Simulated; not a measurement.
Input and command of a plane-wave DFT calculation:

```yaml
crystal:
  lattice:
    - [5.9936010635, 0.1942291414, 0.0167798973]
    - [-2.8285931611, 5.0625879389, -0.3238751068]
    - [0.0136648618, -0.2966635897, 5.1594767588]
  atoms:
    - { symbol: Zr, position: [0.3441841429, 0.1693884633, 0.7514987911] }
    - { symbol: Zr, position: [0.8282551963, 0.1729614875, 0.7501401176] }
    - { symbol: Zr, position: [0.8258449004, 0.6558121693, 0.7506707783] }
    - { symbol: Zr, position: [0.6538083729, 0.8269089815, 0.2507557223] }
    - { symbol: Zr, position: [0.1720304358, 0.8273482964, 0.2523297213] }
    - { symbol: Zr, position: [0.173513625, 0.344078597, 0.246645733] }
    - { symbol: Si, position: [0.668284831, 0.3349876689, 0.2475639748] }
    - { symbol: Si, position: [0.3340784958, 0.6685143361, 0.7503951616] }
basis:
  ecutwfc: 420
kpoints:
  mp_grid: { grid: [6, 6, 8] }
hamiltonian:
  xc: pbe
scf:
  occupations: { method: gaussian, width: 0.15 }
output:
  forces: true
  stress: true
  eigenvalues: true
```

```bash
dft run input.yaml --threads 2 --pin off --max-ram 5120MiB --backend cpu --events-out ev --progress --plain --runs-dir out
```

Processor: Intel(R) Xeon(R) Platinum 8488C (Sapphire Rapids), 2 threads, on a host shared with other jobs.

Question: Estimate time, memory and problem size.

Answer: About 30 s on 2 threads of Intel(R) Xeon(R) Platinum 8488C (Sapphire Rapids), on a shared host, peak memory 1 GiB. It solves 48 bands at 148 k points (the mesh reduced by the symmetry that the task leaves, which can be less than the crystal's) with about 3103 plane waves, in 7 SCF iterations.
